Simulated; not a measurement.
# GaN: the effect of functional

The system is GaN.

```
Ga N
1.0
     0.00000    2.10638    2.10638
     2.10638    0.00000    2.10638
     2.10638    2.10638    0.00000
Ga N
1 1
Direct
  0.00000 0.00000 0.00000
  0.50000 0.50000 0.50000
```

Measurements of this composition are mostly on another form, of space group No. 186.

The cell isn't the ideal one: volume scaled by 0.96.

Alike in all runs:

* Program: an electronic-structure code
* Task: single point
* Potentials or basis: all-electron LAPW, scalar-relativistic
* Cutoff: 358 eV (chosen from the basis error)
* Basis error allowed: 0.001 eV/atom
* k mesh: 11 × 11 × 11
* Occupations: fermi-dirac, width 0.05 eV
* Spin: no spin polarisation

| functional | gap on the mesh (eV) | pressure (GPa) |
| --- | --- | --- |
| LDA | 0.59 | -5.2 |
| PBEsol | 0.72 | 1.2 |
| r2SCAN | ? | ? |

Task: What does the run with functional r2SCAN give?

Result: gap on the mesh 1.34 eV; pressure 0.9 GPa.

Caveats: an odd mesh through Γ misses points on the zone boundary, where band edges often lie.

Runs at the PBE level aren't shown here.

Wall-clock times with 2 atoms in the input: LDA single point, 11 s; PBEsol single point, 11 s; r2SCAN single point, 13 s. They ran on one thread of Arm Neoverse V1. This isn't a like-for-like benchmark. The hosts were shared with other jobs. The program was a development build.
